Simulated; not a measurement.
# ZnHgTe₂: pressure against volume

ZnHgTe₂, P-4m2, a = 4.521 Å, c = 6.452 Å. The structure is a Materials Project entry; whether it is the stable form wasn't checked. The program: PBE, PAW, 420 eV, Γ-centred 10×10×8 mesh on 4 atoms, Gaussian smearing 0.10 eV; no spin polarisation. Shape and atoms are relaxed at each volume; pressure is positive in compression.

| V (Å³/atom) | P (GPa) |
| --- | --- |
| 30.986 | 2.75 |
| 31.974 | 1.25 |
| 32.963 | -0.01 |
| 33.952 | ? |
| 34.941 | -1.94 |

Task: Take V0 = 32.963 Å³/atom, count pressures from its P0 = -0.01 GPa, fit the third-order Birch–Murnaghan form to the other rows, and predict the missing pressure.

Result: With the Eulerian strain f = ½[(V0/V)^(2/3) − 1] and y = (P − P0)/[3f(1 + 2f)^(5/2)], the form is the line y = B0 + 1.5 B0 (B0′ − 4) f. Rows (f, y): 0.02105, 39.4; 0.01026, 38.9; -0.01905, 37.2. Means f = 0.004087, y = 38.500; Σ(Δf)² = 0.0008612, ΣΔfΔy = 0.04781; the slope is their ratio. y = 38.27 + 55.52 f GPa, so B0 = 38.3 GPa and B0′ = 4 + 2 × (55.52)/(3 × 38.27) = 4.97. At V = 33.952, f = -0.00976, y = 37.73 and P = -1.06 GPa. The run gave -1.06 GPa, the same to the digits shown.

Spin–orbit coupling is left out, which can shift energies with elements as heavy as these.

Wall time of the runs with 4 atoms in the input, where recorded: PBE cell relaxation, 2.3 min; PBE fixed-volume relaxation (4 runs), 2.4 to 4.1 min each. They ran on one thread (processor not recorded). This isn't a like-for-like benchmark. The program was a development build.
